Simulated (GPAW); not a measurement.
Here is a GPAW 26.7.0 calculation.

File run.py:

```python
from ase import Atoms
from ase.calculators.mixing import SumCalculator
from ase.filters import FrechetCellFilter
from ase.io import write
from ase.optimize import BFGS
from dftd3.ase import DFTD3
from gpaw import GPAW, PW, setup_paths

setup_paths.insert(0, '.')

atoms = Atoms(['Ge', 'Mg', 'Mg', 'Mg', 'Mg', 'Mg'],
              cell=[[0.0, 4.096763, 4.096763],
                    [4.096763, 0.0, 4.096763],
                    [4.096763, 4.096763, 0.0]],
              scaled_positions=[[0.0, 0.0, 0.0],
                                [0.625165, 0.124505, 0.625165],
                                [0.625165, 0.625165, 0.124505],
                                [0.625165, 0.625165, 0.625165],
                                [0.124505, 0.625165, 0.625165],
                                [0.25, 0.25, 0.25]],
              pbc=True)

calc = GPAW(mode=PW(800),
            xc='PBEsol',
            kpts={'size': (4, 4, 4), 'gamma': True},
            occupations={'name': 'fermi-dirac', 'width': 0.05},
            nbands=44,
            convergence={'density': 1e-05, 'forces': 0.0001},
            maxiter=150,
            txt='gpaw.txt')
atoms.calc = SumCalculator([calc, DFTD3(method='pbesol', damping='d3bj')])
opt = BFGS(FrechetCellFilter(atoms), trajectory='relax.traj', logfile='-')
done = opt.run(fmax=0.02, steps=60)
calc.write('gs.gpw')
write('result.traj', atoms)
print('Converged:', done)
print('Cell:', atoms.cell.cellpar().round(4))
print('Volume:', round(atoms.get_volume(), 4))
print(atoms.get_scaled_positions().round(5))
```

Potentials or basis: PAW data sets generated in the run's folder for this functional, pw.

Run with:

```console
$ gpaw-setup -f PBEsol Ge Mg
$ OMP_NUM_THREADS=1 python run.py
```

Problem. What does it give for the dispersion energy per atom?

Solution. -0.274 eV.

Problem. What does it give for the relaxed cell?

Solution. a = 5.760 Å, b = 5.760 Å, c = 5.760 Å, α = 60.00°, β = 60.00°, γ = 60.00°.

Problem. Predict the relaxed volume.

Solution. 22.53 Å³/atom.

Step by step:
```tsv
step	energy change (eV)	largest force (eV/Å)	pressure (GPa)	volume (Å³)
1	0.0000	0.0062	-1.91	137.52
2	-0.0030	0.0084	-1.74	137.25
3	-0.0138	0.0321	0.36	134.60
4	-0.0146	0.0245	0.08	135.03
5	-0.0147	0.0174	-0.02	135.15
```

Caveat: the real-space grid changes only in steps as the cell moves; pairwise dispersion overbinds metals, which lowers pressure and volume.

Time and hardware: the PBEsol+D3(BJ) cell relaxation behind this (6 atoms in its input) took 2.4 min of wall time on one thread of Intel Xeon Platinum 8375C (Ice Lake). The host was shared with other jobs.
